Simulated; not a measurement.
**LiPt (P-6m2): PBEsol against LDA**

```xyz
2
Lattice="2.7225 0.0000 0.0000 -1.3612 2.3577 0.0000 0.0000 0.0000 4.1952" Properties=species:S:1:pos:R:3 pbc="T T T"
Li    0.0000    0.0000    2.0976
Pt    1.3612    0.7859    0.0000
```

This cell (13.46 Å³ an atom) was relaxed by PAW under PBEsol, and each functional gets its own cell relaxed so. Quantity: harmonic phonons by finite displacements (negative means unstable), on a 2×2×2 q mesh.

Runs: (1) PBEsol, all-electron LAPW, scalar-relativistic; k mesh 16×16×10, Fermi-Dirac smearing of 0.080 eV, basis error target 0.5 meV/atom. (2) LDA, all-electron LAPW, scalar-relativistic; k mesh 16×16×10, Fermi-Dirac smearing of 0.050 eV, basis error target 1 meV/atom.

Under PBEsol: highest mode = 476 cm⁻¹, lowest at M = 106 cm⁻¹, lowest at A = 38.9 cm⁻¹, lowest at L = 111 cm⁻¹, lowest optical at Γ = 204 cm⁻¹, highest at Γ = 434 cm⁻¹.

Problem. Which way does LDA move the volume, and by how much?

Solution. a = 2.704, c = 4.119 Å, 13.04 Å³ an atom: 3.1 % smaller.

Problem. What does LDA give for these quantities?

Solution. 

```csv
quantity,PBEsol,LDA,change
highest mode,476 cm⁻¹,490 cm⁻¹,+3 %
lowest at M,106 cm⁻¹,110 cm⁻¹,+4 %
lowest at A,38.9 cm⁻¹,40.3 cm⁻¹,+4 %
lowest at L,111 cm⁻¹,114 cm⁻¹,+2 %
lowest optical at Γ,204 cm⁻¹,212 cm⁻¹,+4 %
highest at Γ,434 cm⁻¹,452 cm⁻¹,+4 %
```

Keep in mind: responses of metals move with mesh and smearing; no spin-orbit coupling on heavy atoms.

Wall times: LDA phonon run, 36 min on 2 threads of Intel Xeon 6975P-C (Granite Rapids); PBEsol phonon run, 62 min on 2 threads of Intel Xeon Platinum 8488C (Sapphire Rapids). Launch command: `dft run input.yaml --threads 2 --pin off --max-ram 6144MiB --backend cpu --events-out ev --progress --plain --runs-dir out`. Each time covers all that its run computed. The hosts were shared, and the program was a development build.
